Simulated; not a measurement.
**CsPb2Cl5: the band gap up the ladder of functionals**

One table from this session's results is given with a row withheld; the runs are named, their logs left out.

Program: an electronic-structure code. PAW datasets, plane waves. Computed at 0 K without zero-point motion; spin polarisation is off.

## The structure to begin with

The cell was relaxed beforehand with r2SCAN.

The symmetry is I4/mcm (No. 140, tetragonal); a = 8.145 Å, c = 15.021 Å in the conventional setting, 31.14 Å³ an atom. Near Cs stand 10 Cl at 3.62–3.76 Å; near Pb stand 4 Cl at 2.77–3.03 Å; near Cl stand 4 Pb at 3.03 Å and 2 Cs at 3.76 Å; near Cl stand 1 Pb at 2.77 Å and 2 Cs at 3.62 Å.

The structure in full:

```xyz
16
Lattice="-4.0723 4.0723 7.5103 4.0723 -4.0723 7.5103 4.0723 4.0723 -7.5103" Properties=species:S:1:pos:R:3 pbc="T T T"
Cs    0.0000    0.0000    3.7552
Cs    0.0000    0.0000   11.2655
Pb   -1.3629    2.7094    7.5103
Pb    2.7094    1.3629    7.5103
Pb    1.3629    2.7094    0.0000
Pb    5.4352    1.3629    0.0000
Cl    0.0000    0.0000    0.0000
Cl    0.0000    0.0000    7.5103
Cl    1.2592    2.8131    9.3675
Cl    1.2592    5.3315    1.8571
Cl    2.8131   -1.2592    9.3675
Cl    2.8131    1.2592    1.8571
Cl    1.2592    2.8131    5.6532
Cl    1.2592    5.3315   -1.8571
Cl    2.8131   -1.2592    5.6532
Cl    2.8131    1.2592   -1.8571
```

The first run:

Contents of input.yaml:

```yaml
crystal:
  lattice:
    - [-4.0723086117, 4.0723086117, 7.5103372324]
    - [4.0723086117, -4.0723086117, 7.5103372324]
    - [4.0723086117, 4.0723086117, -7.5103372324]
  atoms:
    - { symbol: Cs, position: [0.25, 0.25, 0.0] }
    - { symbol: Cs, position: [0.75, 0.75, 0.0] }
    - { symbol: Pb, position: [0.8326628723, 0.3326628723, 0.1653257445] }
    - { symbol: Pb, position: [0.6673371277, 0.8326628723, 0.5] }
    - { symbol: Pb, position: [0.3326628723, 0.1673371277, 0.5] }
    - { symbol: Pb, position: [0.1673371277, 0.6673371277, 0.8346742555] }
    - { symbol: Cl, position: [0.0, 0.0, 0.0] }
    - { symbol: Cl, position: [0.5, 0.5, 0.0] }
    - { symbol: Cl, position: [0.9690316551, 0.7782460495, 0.5] }
    - { symbol: Cl, position: [0.7782460495, 0.2782460495, 0.8092143944] }
    - { symbol: Cl, position: [0.4690316551, 0.9690316551, 0.1907856056] }
    - { symbol: Cl, position: [0.2782460495, 0.4690316551, 0.5] }
    - { symbol: Cl, position: [0.7217539505, 0.5309683449, 0.5] }
    - { symbol: Cl, position: [0.5309683449, 0.0309683449, 0.8092143944] }
    - { symbol: Cl, position: [0.2217539505, 0.7217539505, 0.1907856056] }
    - { symbol: Cl, position: [0.0309683449, 0.2217539505, 0.5] }
kpoints:
  mp_grid: { grid: [4, 4, 4] }
  band_path:
    path:
      - [[0.0, 0.0, 0.0], [-5.00047549952e-18, 5.00047549952e-18, 0.5], [0.25, 0.25, 0.25], [-4.030218607336e-18, 0.5, 4.030218607336e-18], [0.0, 0.0, 0.0], [0.5, 0.5, -0.5], [0.323502565446, 0.676497434554, -0.323502565446]]
      - [[-0.323502565446, 0.323502565446, 0.323502565446], [0.0, 0.0, 0.0]]
      - [[-5.00047549952e-18, 5.00047549952e-18, 0.5], [-0.147005130892, 0.147005130892, 0.5]]
      - [[0.5, 0.5, -0.147005130892], [0.5, 0.5, -0.5]]
    npoints: 10
hamiltonian:
  xc: pbe
scf:
  occupations: { method: fermi_dirac, width: 0.02 }
  n_extra_bands: 8
output:
  forces: true
  stress: true
  eigenvalues: true
```

Among the steps run: PBE band path; r2SCAN; Single point with HSE06; PBE+SOC at the same geometry; PBE0.

One of the session's tables, all rows but one given; the rest of the session is left out.

| level | gap (eV) |
| --- | --- |
| PBE | ? |
| r2SCAN | 4.26 |
| HSE06 | 4.82 |
| PBE+SOC | 3.13 |
| PBE0 | 5.52 |

Estimate the missing values for PBE.

**Answer.** gap (eV): 3.83. In the column «gap (eV)» it lies between PBE+SOC (3.13) and r2SCAN (4.26).

Limits of these values: Warnings in the runs' records: stress scf threshold loose, stress exchange threshold loose.

Timing: 5 timed runs behind this (inputs of 16 atoms) needed 9.3 s to 6.7 min of wall time each (median 14 s), on one NVIDIA H100 GPU, with 2 threads of AMD EPYC 7R13 (Zen 3). For example: PBE band structure, 9.3 s; r2SCAN single point, 14 s; PBE0 single point, 6.2 min; HSE06 single point, 6.7 min. This isn't a like-for-like benchmark. The hosts were shared with other jobs. The program was a development build.
